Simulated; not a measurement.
## Computed properties of NaAu$_{2}$

```
Na Au
1.0
     0.00000    3.89500    3.89500
     3.89500    0.00000    3.89500
     3.89500    3.89500    0.00000
Na Au
2 4
Cartesian
  3.8950 3.8950 3.8950
  5.8425 5.8425 5.8425
  0.9738 0.9738 0.9738
  0.9738 2.9213 2.9213
  2.9213 2.9213 0.9738
  2.9213 0.9738 2.9213
```

Atom numbers follow the list: Na1, Na2, Au3, Au4, Au5, Au6.

The conventional cell has a = 7.790 Å, b = 7.790 Å, c = 7.790 Å, α = 90.00°, β = 90.00°, γ = 90.00°. Na (atom 1) has 12 Au at 3.23 Å and 4 Na at 3.37 Å as nearest neighbours. Around Au (atom 3) lie 6 Au at 2.75 Å.

The cell is COD entry 1510444, as deposited and not checked against the literature; nothing was relaxed. It is an old determination, and later ones may differ.

No spin–orbit coupling, which matters for the heavy atoms here.

Levels of theory: DFT, PBE, all-electron LAPW, scalar-relativistic; DFT, PBE, PAW with the program's default frozen-core files, scalar-relativistic.

For LAPW: a Γ-centred 7×7×7 k mesh, Fermi–Dirac smearing of 0.08 eV, basis error target 1 meV/atom, no spin polarisation. PAW takes a cutoff of 420 eV at this cell. The runs share mesh, smearing and spin set-up. Values come from LAPW unless marked.

| Quantity | Value |
| --- | --- |
| Pressure at this cell | 4.79 GPa |
| Band gap | none: bands cross the Fermi level, a metal |
| Density of states at the Fermi level (0.2 eV bin) | 1.35 states/eV per cell |
| Löwdin charges (with 0.59 e of the cell spilling out of the atomic basis, so their sizes and signs hang on that basis) | Na1 0.30, Au3 0.00 e |
| Bader charges (from the PAW run) | Na1 +0.80, Au3 -0.40 e |
| Volume per atom | 19.70 Å³ |

Of two timed runs behind this (inputs of 6 atoms), the shorter took 20 s of wall time and the longer 75 s, on 2 threads (processor not recorded). The program was a development build.
